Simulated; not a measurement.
**Band structure of SnAu**

```
CELL_PARAMETERS angstrom
4.31400 0.00000 0.00000
-2.15700 3.73603 0.00000
0.00000 0.00000 5.51200
ATOMIC_POSITIONS crystal
Sn 0.33333 0.66667 0.25000
Sn 0.66667 0.33333 0.75000
Au 0.00000 0.00000 0.00000
Au 0.00000 0.00000 0.50000
```

Atoms are numbered in the order listed.

The geometry is COD entry 9008883, unchecked; take it as a test cell. It is an old determination, and later ones may differ.

Spin–orbit coupling is left out, though it moves levels of the heavy atoms by tenths of an eV or more.

These are results of an electronic-structure code, DFT, PBE, all-electron LAPW, scalar-relativistic, not measurements.

The runs use a Γ-centred 10×10×7 k mesh, Fermi–Dirac smearing of 0.08 eV, basis error target 1 meV/atom, no spin polarisation.

Points in fractions of the reciprocal vectors of this cell: Γ (0, 0, 0), M (0.5, 0, 0), K (0.333, 0.333, 0), A (0, 0, 0.5), L (0.5, 0, 0.5), H (0.333, 0.333, 0.5). The path joins them by straight lines in the order Γ–M–K–Γ–A–L–H–A–L; legs that retrace an earlier one aren't tabulated. Energies are in eV from the Fermi level.

(1) Metal or insulator at this level of theory?

(2) Tabulate bands 62 to 67, counted from the lowest band of the run, along the path.

## Answers

(1) No gap opens: metallic or semimetallic.

(2) 
```tsv
k (1/Å)	point	band 62	band 63	band 64	band 65	band 66	band 67
0.00	Γ	-3.84	-0.89	0.86	0.86	2.89	3.09
0.21		-3.84	-0.93	-0.73	0.29	1.93	3.73
0.42		-3.84	-2.72	-1.10	-0.72	0.89	2.72
0.63		-3.84	-2.96	-1.59	-1.49	-0.26	1.31
0.84	M	-3.83	-2.17	-1.94	-1.89	-1.11	0.81
0.96		-3.84	-2.57	-2.08	-1.76	-0.54	0.80
1.08		-3.85	-3.38	-1.83	-1.40	0.14	0.72
1.21		-3.89	-3.86	-1.51	-0.87	0.41	0.64
1.33	K	-3.88	-3.88	-1.34	-0.23	-0.23	1.01
1.57		-3.86	-3.68	-1.99	-1.15	1.26	1.34
1.81		-3.84	-3.27	-1.57	-1.13	2.07	2.45
2.05		-3.84	-1.02	-0.95	-0.03	2.23	3.11
2.30	Γ	-3.84	-0.89	0.86	0.86	2.89	3.09
2.44		-3.97	-0.99	1.03	1.03	2.78	3.10
2.58		-4.27	-1.06	1.47	1.47	2.04	3.22
2.72		-4.62	-0.68	1.10	2.04	2.04	2.99
2.87	A	-4.94	0.13	0.13	2.59	2.59	2.59
3.08		-4.92	-0.08	-0.08	1.71	1.71	2.14
3.29		-4.86	-1.42	-1.42	1.36	1.36	1.44
3.50		-4.77	-3.03	-3.03	0.76	0.76	1.62
3.71	L	-4.53	-3.96	-3.96	0.54	0.54	1.69
3.83		-4.55	-3.88	-3.88	-0.22	-0.22	2.54
3.95		-4.60	-3.67	-3.67	-1.22	-1.22	3.78
4.07		-4.70	-3.43	-3.43	-2.00	-2.00	4.79
4.19	H	-4.79	-3.31	-3.31	-2.32	-2.32	5.08
4.44		-4.64	-3.02	-3.02	-1.59	-1.59	4.10
4.68		-4.80	-1.62	-1.62	-0.26	-0.26	2.75
4.92		-4.91	-0.17	-0.17	1.37	1.37	2.19
5.16	A	-4.94	0.13	0.13	2.59	2.59	2.59
```

Timing: the run behind this (4 atoms in its input) took 3.8 min (wall time) on one thread (processor not recorded). The program was a development build.
